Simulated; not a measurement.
A frame of SbAs from dynamics at 1730 K, with the forces (eV/Å) computed on a k mesh in the last three columns. The calculation used an electronic-structure code, DFT PBE+D3(BJ), scalar-relativistic, plane waves, PAW.

Settings: cutoff 420 eV, Γ-centred mesh 3×3×3 on the computed 24-atom cell, Fermi–Dirac smearing of 0.15 eV; no spin polarisation.

```xyz
24
Lattice="8.834 -0.288 0.006 -0.288 8.696 0.026 0.006 0.026 9.071" Properties=species:S:1:pos:R:3:forces:R:3 pbc="T T T"
Sb    8.208    0.784    0.032   -0.160   -0.020    0.350
Sb    5.182    5.422    5.022    0.290   -0.550   -0.490
Sb    6.576    8.017    6.914    1.030    0.420   -0.950
Sb    6.057    6.951    1.131   -0.010    0.100    0.360
Sb    0.713    2.077    3.228   -1.280   -0.530    0.860
Sb    0.816    7.294    1.408   -0.160   -0.300    0.050
Sb    2.523    7.149    6.095    0.440    0.190    0.580
Sb    1.890    4.895    4.457    0.100    0.060   -0.650
Sb    8.570    3.690    1.211   -0.070    0.470   -0.240
Sb    3.598    2.451    5.730    0.400    0.170   -0.680
Sb    2.571    1.447    8.660    0.110   -0.610    0.290
Sb    0.173    8.242    4.889   -0.740   -0.020   -0.260
As    2.575    3.489    1.291    0.800    0.350   -0.370
As    7.770    3.682    5.250    0.050    0.540    0.320
As    6.374    2.105    6.638   -0.190   -0.360   -0.930
As    1.052    2.778    6.759   -0.350    0.500   -0.230
As    7.970    5.471    8.255    0.090    0.410    0.090
As    4.915    6.198    7.885   -0.350   -0.610    0.050
As    5.550    3.808    0.692   -1.380    2.160   -0.630
As    3.001    1.050    3.063    1.570   -0.420   -0.050
As    6.259    3.262    2.815    0.410   -0.220    1.700
As    5.436    1.740    8.844    0.020   -1.650    0.190
As    2.295    4.859    7.771   -0.620   -0.140    0.560
As    3.302    6.970    2.518    0.010    0.060    0.080
```

Static pressure -1.6 GPa (no kinetic part), no gap on the mesh.

Counting as bonded all pairs within 1.2 times the summed covalent radii:

| atom → neighbour | mean count | mean length (Å) | spread (Å) |
| --- | --- | --- | --- |
| As → As | 0.83 | 2.43 | 0.13 |
| As → Sb | 1.67 | 2.85 | 0.15 |
| Sb → As | 1.67 | 2.85 | 0.15 |
| Sb → Sb | 2.17 | 3.13 | 0.17 |

Angles between all pairs of such bonds at an atom (mean ± spread): 98 ± 25° at As, 102 ± 30° at Sb.

Spin-orbit coupling is left out, which matters for the bands of heavy elements.

Cost: 1 run of about 3 core-minutes, on Intel Xeon 6975P-C (Granite Rapids) (shared hosts).